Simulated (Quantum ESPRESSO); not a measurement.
Crystal: In2Pt (Damiaoite).

```
Pt In
1.0
     0.00000    3.18200    3.18200
     3.18200    0.00000    3.18200
     3.18200    3.18200    0.00000
Pt In
1 2
Direct
  0.00000 0.00000 0.00000
  0.75000 0.75000 0.75000
  0.25000 0.25000 0.25000
```

| Quantity | Value |
| --- | --- |
| Program | Quantum ESPRESSO 7.5 |
| Task | single point |
| Functional | PBE |
| Potentials or basis | SSSP 1.3 efficiency PBE |
| Cutoff | 748 eV |
| Density cutoff | 5987 eV |
| k mesh | 7 × 7 × 7 |
| Occupations | fermi-dirac, width 0.05 eV |
| Spin | no spin polarisation |

On this cell: pressure 5.6 GPa; largest force zero by symmetry; band gap on the k mesh none (metal or under the smearing width).

The same run follows on a disturbed copy (atoms moved at random, drawn with an rms of 0.05 Å):

```
Pt In
1.0
     0.00000    3.18200    3.18200
     3.18200    0.00000    3.18200
     3.18200    3.18200    0.00000
Pt In
1 2
Cartesian
  0.0748 0.0075 0.0209
  4.7656 4.7820 4.7688
  1.5159 1.5591 1.5626
```

Q: What changes?

A: The energy (extrapolated to zero smearing) moves by +28.1 meV/atom; pressure 6.4 GPa; largest force 1.145 eV/Å; band gap on the k mesh none (metal or under the smearing width).

Forces on the atoms (eV/Å):
```
Pt  -1.021 -0.271 -0.442
In   0.201 -0.132  0.054
In   0.820  0.403  0.388
```

Stress tensor (GPa, compression positive):
```
6.06 0.75 1.27
0.75 6.58 1.51
1.27 1.51 6.53
```

Run times: of two timed runs behind this (PBE single point; inputs of 3 atoms), the shorter took 53 s of wall time and the longer 5.1 min, on one thread of Arm Neoverse V2. Launch command of the longer: `OMP_NUM_THREADS=1 pw.x -in pw.in > pw.out`. The hosts were shared with other jobs.
